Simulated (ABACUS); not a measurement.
# TaC (Fm-3m) in ABACUS: convergence with radius

Aim: find how far radius must go before the results for TaC settle, at RPBE. This setting moves, with any that are tied to it; all else stays.

Program: ABACUS 3.10.1. These are calculated values, not measurements. Logs are shortened: lines on timing, memory, paths and dates and some standing lists are left out, and cuts for length are marked.

### 1 Starting point

It takes space group Fm-3m (No. 225, cubic). Conventional cell: a = 4.446 Å, b = 4.446 Å, c = 4.446 Å, α = 90.00°, β = 90.00°, γ = 90.00°. Ta (site symmetry m-3m) is surrounded by 6 C at 2.22 Å. C (site symmetry m-3m) is surrounded by 6 Ta at 2.22 Å.

### 2 With radius 4.5 bohr

File INPUT:

```
INPUT_PARAMETERS
suffix              TaC
calculation         scf
basis_type          lcao
pseudo_dir          ./
orbital_dir         ./
symmetry            1
dft_functional      GGA_X_RPBE+GGA_C_PBE
ecutwfc             100
pseudo_rcut         7
nspin               1
nbands              13
ks_solver           genelpa
smearing_method     gauss
smearing_sigma      0.00734986
scf_thr             1e-07
scf_nmax            100
mixing_type         broyden
mixing_beta         0.7
cal_force           1
cal_stress          1
out_mul             1
```

File STRU:

```
ATOMIC_SPECIES
Ta 180.9479 Ta.upf
C 12.0110 C.upf

NUMERICAL_ORBITAL
Ta_confined-atom_4.5au_4s3p3d1f.orb
C_confined-atom_4.5au_3s3p2d1f.orb

LATTICE_CONSTANT
1.8897261246

LATTICE_VECTORS
0.0000000000 2.2230000000 2.2230000000
2.2230000000 0.0000000000 2.2230000000
2.2230000000 2.2230000000 0.0000000000

ATOMIC_POSITIONS
Direct

Ta
0.0
1
0.0000000000 0.0000000000 0.0000000000 1 1 1

C
0.0
1
0.5000000000 0.5000000000 0.5000000000 1 1 1
```

File KPT:

```
K_POINTS
0
Gamma
9 9 9 0 0 0
```

Potentials or basis: PseudoDojo NC SR 0.5 PBE standard, TZDP LCAO (the cutoffs set its grid).

On the command line:

```
$ OMP_NUM_THREADS=1 mpirun -np 4 abacus > log
```

running log:

```text
ABACUS v3.10.1

               Atomic-orbital Based Ab-initio Computation at UStc

 ------------------------------------------------------------------------------------

 READING GENERAL INFORMATION
                           global_out_dir = OUT.TaC/
                           global_in_card = INPUT
                               pseudo_dir = ./
                              orbital_dir = ./
                                    DSIZE = 4
                                    GSIZE = 1

 READING UNITCELL INFORMATION
                                    ntype = 2
                  lattice constant (Bohr) = 1.88973
              lattice constant (Angstrom) = 1

 READING ATOM TYPE 1
                               atom label = Ta
                      L=0, number of zeta = 4
                      L=1, number of zeta = 3
                      L=2, number of zeta = 3
                      L=3, number of zeta = 1
             number of atom for this type = 1

 READING ATOM TYPE 2
                               atom label = C
                      L=0, number of zeta = 3
                      L=1, number of zeta = 3
                      L=2, number of zeta = 2
                      L=3, number of zeta = 1
             number of atom for this type = 1

                        TOTAL ATOM NUMBER = 2
DIRECT COORDINATES
    atom                   x                   y                   z     mag                  vx                  vy                  vz
taud_Ta1            0.0000000000        0.0000000000        0.0000000000  0.0000        0.0000000000        0.0000000000        0.0000000000
taud_C1            0.5000000000        0.5000000000        0.5000000000  0.0000        0.0000000000        0.0000000000        0.0000000000

[... 349 lines left out ...]
 E_Harris       -142.3449456395      -1936.7023421980
 E_band         -4.5572093378        -62.0040139729
 E_one_elec     -8.3195097307        -113.1927369036
 E_Hartree      14.5045616709        197.3446857168
 E_xc           -34.0847650416       -463.7470195565
 E_Ewald        -114.4445940586      -1557.0985844933
 E_entropy(-TS) -0.0006388812        -0.0086924244
 E_descf        0.0000000000         0.0000000000
 E_exx          0.0000000000         0.0000000000
 E_Fermi        1.4843339356         20.1953992595
----------------------------------------------------------

 charge density convergence is achieved
 final etot is -1936.7023477 eV
 EFERMI = 20.195399259 eV

 STATE ENERGY(eV) AND OCCUPATIONS    NSPIN == 1
 1/35 kpoint (Cartesian) = 0.0000 0.0000 0.0000 (604 pws)
       1       -48.6851     0.00274348
       2       -14.9102     0.00274348
       3       -14.9102     0.00274348
       4       -14.9102     0.00274348
       5        5.35208     0.00274348
       6        18.8314     0.00274348
       7        18.8314     0.00274348
       8        18.8314     0.00274348
       9        19.6765     0.00274348
      10        19.6765     0.00274348
      11        19.6765     0.00274348
      12        20.8896        0.00000
      13        20.8896        0.00000
[... 61 lines left out ...]
 6/35 kpoint (Cartesian) = 0.0000 0.0000 0.049983 (627 pws)
       1       -48.6777      0.0164609
       2       -14.9938      0.0164609
       3       -14.9403      0.0164609
       4       -14.9403      0.0164609
       5        5.80059      0.0164609
       6        16.8526      0.0164609
       7        18.0873      0.0164609
       8        18.0873      0.0164609
       9        18.3900      0.0164609
      10        21.0430        0.00000
      11        21.0430        0.00000
      12        21.0837        0.00000
      13        23.6391        0.00000

[... levels at 29 further k points ...]

 correction force for each atom along direction 1 is -3.88887e-15
 correction force for each atom along direction 2 is 7.52490e-15
 correction force for each atom along direction 3 is -2.91865e-15
------------------------------------------------------------------------------------------
 TOTAL-FORCE (eV/Angstrom)
------------------------------------------------------------------------------------------
                       Ta1         0.0000000000         0.0000000000         0.0000000000
                        C1         0.0000000000         0.0000000000         0.0000000000
------------------------------------------------------------------------------------------

----------------------------------------------------------------
 TOTAL-STRESS (KBAR)
----------------------------------------------------------------
       -37.1761092806        -0.0000000000         0.0000000000
        -0.0000000000       -37.1761092806         0.0000000000
        -0.0000000000         0.0000000000       -37.1761092806
----------------------------------------------------------------
 TOTAL-PRESSURE: -37.176109 KBAR

 --------------------------------------------
 !FINAL_ETOT_IS -1936.7023476610131638 eV
 --------------------------------------------
```

Run time: 3.2 s. Hardware: 4 MPI ranks of Intel Xeon Platinum 8488C (Sapphire Rapids), shared host; peak memory 0.4 GiB.

What came out:

```
Free energy            : -1936.7023 eV
Pressure               : -3.7 GPa
Band gap on the k mesh : none (metal or under the smearing width)
Mulliken charges       : Ta +1.56; C -1.56 e
```

### 3 With radius 5 bohr

INPUT is that of step 2.

Changes to STRU since step 2:

```diff
@@ -5,4 +5,4 @@
 NUMERICAL_ORBITAL
-Ta_confined-atom_4.5au_4s3p3d1f.orb
-C_confined-atom_4.5au_3s3p2d1f.orb
+Ta_confined-atom_5au_4s3p3d1f.orb
+C_confined-atom_5au_3s3p2d1f.orb
```

KPT is that of step 2.

Potentials or basis: PseudoDojo NC SR 0.5 PBE standard, TZDP LCAO (the cutoffs set its grid).

On the command line:

```
$ OMP_NUM_THREADS=1 mpirun -np 4 abacus > log
```

Run time: 3.9 s. Hardware: 4 MPI ranks of Intel Xeon Platinum 8488C (Sapphire Rapids), shared host; peak memory 0.44 GiB.

What came out:

```yaml
Free_energy: -1937.2060 eV
Pressure: 6.8 GPa
Band_gap_on_the_k_mesh: none (metal or under the smearing width)
Mulliken_charges: Ta +1.60; C -1.60 e
```

### 4 With radius 6 bohr

INPUT is that of step 3.

Changes to STRU since step 3:

```diff
@@ -5,4 +5,4 @@
 NUMERICAL_ORBITAL
-Ta_confined-atom_5au_4s3p3d1f.orb
-C_confined-atom_5au_3s3p2d1f.orb
+Ta_confined-atom_6au_4s3p3d1f.orb
+C_confined-atom_6au_3s3p2d1f.orb
```

KPT is that of step 3.

On the command line:

```
$ OMP_NUM_THREADS=1 mpirun -np 4 abacus > log
```

Run time: 6.9 s. Hardware: 4 MPI ranks of Intel Xeon Platinum 8488C (Sapphire Rapids), shared host; peak memory 0.48 GiB.

Results:

| Quantity | Value |
| --- | --- |
| Free energy | -1937.3227 eV |
| Pressure | 10.4 GPa |
| Band gap on the k mesh | none (metal or under the smearing width) |
| Mulliken charges | Ta +1.17; C -1.17 e |

### 5 With radius 7 bohr

INPUT is that of step 4.

Changes to STRU since step 4:

```diff
@@ -5,4 +5,4 @@
 NUMERICAL_ORBITAL
-Ta_confined-atom_6au_4s3p3d1f.orb
-C_confined-atom_6au_3s3p2d1f.orb
+Ta_confined-atom_7au_4s3p3d1f.orb
+C_confined-atom_7au_3s3p2d1f.orb
```

KPT is that of step 4.

On the command line:

```
$ OMP_NUM_THREADS=1 mpirun -np 4 abacus > log
```

Wall time 13 s (4 MPI ranks of Intel Xeon Platinum 8488C (Sapphire Rapids), shared host); peak memory 0.56 GiB.

It converged, with:

```yaml
Free_energy: -1937.3176 eV
Pressure: 10.5 GPa
Band_gap_on_the_k_mesh: none (metal or under the smearing width)
Mulliken_charges: Ta +1.18; C -1.18 e
```

### 6 With radius 8 bohr

INPUT is that of step 5.

Changes to STRU since step 5:

```diff
@@ -5,4 +5,4 @@
 NUMERICAL_ORBITAL
-Ta_confined-atom_7au_4s3p3d1f.orb
-C_confined-atom_7au_3s3p2d1f.orb
+Ta_confined-atom_8au_4s3p3d1f.orb
+C_confined-atom_8au_3s3p2d1f.orb
```

KPT is that of step 5.

Potentials or basis: PseudoDojo NC SR 0.5 PBE standard, TZDP LCAO (the cutoffs set its grid).

On the command line:

```
$ OMP_NUM_THREADS=1 mpirun -np 4 abacus > log
```

Run time: 26 s. Hardware: 4 MPI ranks of Intel Xeon Platinum 8488C (Sapphire Rapids), shared host; peak memory 0.72 GiB.

The run converged. Its results:

* Free energy: -1937.3224 eV
* Pressure: 10.5 GPa
* Band gap on the k mesh: none (metal or under the smearing width)
* Mulliken charges: Ta +1.27; C -1.27 e

### 7 With radius 9 bohr

INPUT is that of step 6.

Changes to STRU since step 6:

```diff
@@ -5,4 +5,4 @@
 NUMERICAL_ORBITAL
-Ta_confined-atom_8au_4s3p3d1f.orb
-C_confined-atom_8au_3s3p2d1f.orb
+Ta_confined-atom_9au_4s3p3d1f.orb
+C_confined-atom_9au_3s3p2d1f.orb
```

KPT is that of step 6.

On the command line:

```
$ OMP_NUM_THREADS=1 mpirun -np 4 abacus > log
```

Run time: 47 s. Hardware: 4 MPI ranks of Intel Xeon Platinum 8488C (Sapphire Rapids), shared host; peak memory 0.8 GiB.

The run converged. Its results:

```
Free energy            : -1937.3296 eV
Pressure               : 10.3 GPa
Band gap on the k mesh : none (metal or under the smearing width)
Mulliken charges       : Ta +0.60; C -0.60 e
```

### 8 With radius 10 bohr

INPUT is that of step 7.

Changes to STRU since step 7:

```diff
@@ -5,4 +5,4 @@
 NUMERICAL_ORBITAL
-Ta_confined-atom_9au_4s3p3d1f.orb
-C_confined-atom_9au_3s3p2d1f.orb
+Ta_confined-atom_10au_4s3p3d1f.orb
+C_confined-atom_10au_3s3p2d1f.orb
```

KPT is that of step 7.

On the command line:

```
$ OMP_NUM_THREADS=1 mpirun -np 4 abacus > log
```

It took 88 s on 4 MPI ranks of Intel Xeon Platinum 8488C (Sapphire Rapids), shared host; peak memory 0.88 GiB.

The run converged. Its results:

```
Free energy            : -1937.3349 eV
Pressure               : 10.7 GPa
Band gap on the k mesh : none (metal or under the smearing width)
Mulliken charges       : Ta -0.32; C +0.32 e
```

### 9 Summary

```tsv
radius	energy less the tightest run, at zero smearing (meV/atom)	pressure (GPa)	SCF cycles	CPU time (s)
4.5 bohr	316.81	-3.72	10	13
5 bohr	64.58	6.81	9	15
6 bohr	6.13	10.41	10	27
7 bohr	8.68	10.53	10	53
8 bohr	6.29	10.52	10	110
9 bohr	2.66	10.28	10	190
10 bohr	0.00	10.67	10	350
```

Not settled before the last step: the energy (to 1 meV/atom), the pressure (to 0.1 GPa). The tightest run that finished is the yardstick and may itself not be fully converged.

Caveats: the atomic orbitals were generated for these runs and aren't a published set; the potentials were made for another functional, which shifts forces and pressure; the basis of atomic orbitals isn't converged, which shifts pressures, moduli and gaps.
